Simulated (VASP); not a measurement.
Crystal: TePd.

```xyz
4
Lattice="4.1521 0.0000 0.0000 -2.0760 3.5958 0.0000 0.0000 0.0000 5.6719" Properties=species:S:1:pos:R:3 pbc="T T T"
Te    2.0761    1.1986    4.2539
Te    0.0000    2.3972    1.4180
Pd    0.0000    0.0000    2.8359
Pd    0.0000    0.0000    0.0000
```

* Program: VASP 6.6.1
* Task: single point
* Functional: PBEsol
* Potentials or basis: VASP PAW PBE potentials, release 64 (Te, Pd)
* Cutoff: 520 eV
* k mesh: 7 × 7 × 5
* Occupations: fermi-dirac, width 0.05 eV
* Spin: no spin polarisation

On this cell: pressure -0.7 GPa; largest force under 0.003 eV/Å; band gap on the k mesh none (metal or under the smearing width).

The same run follows on a disturbed copy (atoms moved at random, drawn with an rms of 0.05 Å):

```
CELL_PARAMETERS angstrom
4.15210 0.00000 0.00000
-2.07605 3.59582 0.00000
0.00000 0.00000 5.67190
ATOMIC_POSITIONS crystal
Te 0.66944 0.33727 0.74893
Te 0.33547 0.66746 0.24351
Pd 0.01528 0.01172 0.50876
Pd 0.98641 0.00465 0.00052
```

**Question.** What does the disturbed cell give?

**Answer.** The energy (extrapolated to zero smearing) moves by +6.2 meV/atom; pressure -0.5 GPa; largest force 0.426 eV/Å; band gap on the k mesh none (metal or under the smearing width).

Forces in eV/Å, atoms in the order of the input:
```
Te  -0.035  0.077  0.031
Te  -0.125  0.076  0.242
Pd  -0.054 -0.103 -0.409
Pd   0.215 -0.050  0.137
```

Stress tensor (GPa, compression positive):
```
-0.10  0.18  0.01
 0.18 -0.27 -0.01
 0.01 -0.01 -1.17
```

Caveats: the PAW data sets were made with another functional, which shifts forces and pressure a little.

Cost: of two timed runs behind this (PBEsol single point; inputs of 4 atoms), the shorter took 50 s of wall time and the longer 3.5 min, on one MPI rank of Intel Xeon Platinum 8259CL (Skylake/Cascade Lake). Launch command: `mpirun -np 1 vasp_std > vasp.out`. The hosts were shared with other jobs.
